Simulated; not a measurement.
**One structure, 4 elements: CdO, CdS, CdSe, CdTe**

Plane-wave DFT with scalar-relativistic PAW potentials, cutoff 420 eV, Γ-centred meshes chosen by cell and gap, Gaussian smearing with energies taken to zero width. Every cell was relaxed (cell and atoms) in a run of its own, within the symmetry of its start. Functional: PBE.

All members share space group P6_3mc and the same sites; only the element on one set of sites changes (O, S, Se, Te). Members needn't be the stable form of their composition. Energies over the elements, where given, are against the elements' standard states in the same functional (H₂, N₂, O₂ and halogens uncorrected, Hg as a solid). The first member:

Space group P6_3mc (No. 186). a = 3.670 Å, b = 3.670 Å, c = 5.795 Å, α = 90.00°, β = 90.00°, γ = 120.00°
| atom | site | symmetry | x | y | z |
| --- | --- | --- | --- | --- | --- |
| Cd | 2b | 3m. | 0.6667 | 0.3333 | 0.4994 |
| O | 2b | 3m. | 0.6667 | 0.3333 | 0.8855 |

**Question.** How do size, gap and binding change down the group?

**Answer.**
| compound | V (Å³/atom) | a (Å) | c (Å) | gap on mesh (eV) | energy over elements (eV/atom) |
| --- | --- | --- | --- | --- | --- |
| CdO | 16.90 | 3.670 | 5.795 | 0.00 | -1.007 |
| CdS | 26.05 | 4.197 | 6.831 | 1.11 | -0.659 |
| CdSe | 29.77 | 4.384 | 7.154 | 0.54 | -0.632 |
| CdTe | 36.30 | 4.677 | 7.665 | 0.61 | -0.459 |

Over the series the volume grows at each step down the group; a gap opens only for S, Se, Te (gaps under about 0.1 eV aren't resolved; a zero can be real, or an error of the semilocal functional, which closes small gaps); binding against the elements weakens. Less electronegative, larger anions gain less from charge transfer and lattice energy, in line with the weaker binding.

Spin-orbit coupling is left out, which matters for the bands of heavy elements.

Run times: 9 timed runs behind this (inputs of 2 to 32 atoms) took 4 to 58 s of wall time each (median 22 s), on 1 to 10 threads of various Arm Neoverse and Intel Xeon processors (where recorded). Launch command of the longest: `dft run input.yaml --threads 4 --pin off --max-ram 9216MiB --backend cpu --events-out ev --progress --plain --runs-dir out`. Some hosts were shared, so the times are rough. The program was a development build.
